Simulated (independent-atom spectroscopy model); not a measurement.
Simulated ion backscattering from a thin film (Rutherford cross sections with L'Ecuyer screening, mean atomic weights, no energy loss or resonances); ideal resolution, and atoms about as light as the ion give no peak. Conditions: 1 MeV ⁴He ions, scattering angle 160°.

Q: Every element of the compound shows at least one peak. Which elements are present, and in what ratio?

| energy (keV) | relative intensity |
| --- | --- |
| 221 | 14.4 |
| 843 | 100.0 |

In this model the signal per atom, relative to the largest, is 0.0120 for the peak at 221, 1.00 for the peak at 843.

A: ZrB₁₂. Assignments: 221 B, 843 Zr. Intensity over signal per atom gives B 14.4/0.0120 ≈ 1200, Zr 100.0/1.00 ≈ 100, in the ratio 12 : 1.
